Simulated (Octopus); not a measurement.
A run of Octopus 16.4 is set up as follows.

File inp:

```
CalculationMode = gs
UnitsOutput = eV_Angstrom
PeriodicDimensions = 3
ExperimentalFeatures = yes
PseudopotentialSet = pseudodojo_pbe
%LatticeParameters
 1*angstrom | 1*angstrom | 1*angstrom
%
%LatticeVectors
 4.3228 | 0 | 0
 -2.1614 | 3.7436546155 | 0
 0 | 0 | 7.0368
%
%ReducedCoordinates
 "B" | 0.6666666667 | 0.3333333333 | 0.073
 "B" | 0.3333333333 | 0.6666666667 | 0.573
 "Li" | 0.6666666667 | 0.3333333333 | 0.5
 "Li" | 0.3333333333 | 0.6666666667 | 0
 "H" | 0.4049999999 | 0.2025 | 0.126
 "H" | 0.2025 | 0.7975 | 0.626
 "H" | 0.7975 | 0.5950000001 | 0.126
 "H" | 0.5950000001 | 0.7975 | 0.626
 "H" | 0.7975 | 0.2025 | 0.126
 "H" | 0.2025 | 0.4049999999 | 0.626
 "H" | 0.6666666667 | 0.3333333333 | 0.915
 "H" | 0.3333333333 | 0.6666666667 | 0.415
%
%Spacing
 0.13099394*angstrom | 0.13099394*angstrom | 0.13031111*angstrom
%
DerivativesOrder = 8
%KPointsGrid
 7 | 7 | 4
%
KPointsUseSymmetries = yes
XCFunctional = gga_x_pbe + gga_c_pbe
SmearingFunction = fermi_dirac
Smearing = 0.05*eV
ExtraStates = 16
Eigensolver = chebyshev_filter
ConvRelDens = 3e-7
MaximumIter = 120
Mixing = 0.2
```

Potentials or basis: pseudodojo_pbe (PseudoDojo 0.5, PBE).

Launch:

```console
$ OMP_NUM_THREADS=1 octopus > out.log
```

(1) Predict the largest force.

(2) Predict the band gap on the k mesh.

Results:

(1) 5.519 eV/Å.

(2) 7.08 eV, direct.

Caveat: an odd mesh through Γ misses points on the zone boundary, where band edges often lie; the cell was measured hot, at 535 K; forces of over 1 eV/Å show positions far from the minimum, so gaps and moduli don't describe the material at rest.

Time and hardware: the PBE single point behind this (12 atoms in its input) took 14 min of wall time on one thread of Arm Neoverse V1. The host was shared with other jobs, which can slow a run.
